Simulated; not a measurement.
A crystal relaxed with r2SCAN has space group P4/nmm:1 (No. 129) and a = 4.092 Å, c = 9.070 Å.

```tsv
atom	site	x	y	z
Ba	2c	0.0000	0.5000	0.8209
Xx	2b	0.5000	0.5000	0.5000
S	2c	0.0000	0.5000	0.3567
F	2a	0.5000	0.5000	0.0000
```

r2SCAN gives a direct gap of 1.86 eV at Γ. With HSE06 the gap is 2.77 eV and direct, at Γ. PBE gives a direct gap of 1.59 eV at Γ. Meshes: r2SCAN 6×6×4, HSE06 4×4×2, PBE 6×6×4. r2SCAN's ε∞ is 5.6 along x and y, 4.1 along z.

**Question.** Which element is Xx?
A. Ag
B. Cu
C. Au
D. Li

**Answer.** B. Xx is Cu: an 8-atom cell of BaCuSF (P4/nmm) from a materials database. Ba is surrounded by 4 F at 2.61 Å and 4 S at 3.31 Å; Cu is surrounded by 4 S at 2.42 Å; S is surrounded by 4 Cu at 2.42 Å and 4 Ba at 3.31 Å; F is surrounded by 4 Ba at 2.61 Å.

(Simulation; spin polarisation is off.)

The runs are scalar-relativistic, without spin-orbit coupling.

The meshes of the hybrids are coarse, so their gaps aren't converged to the digits shown.

Timing: 7 timed runs behind this (inputs of 8 atoms) needed 7.8 to 85 s of wall time each (median 47 s), on 4 threads of Intel Xeon Platinum 8559C (Emerald Rapids). The hosts were shared, so the times are rough. The program was a development build.
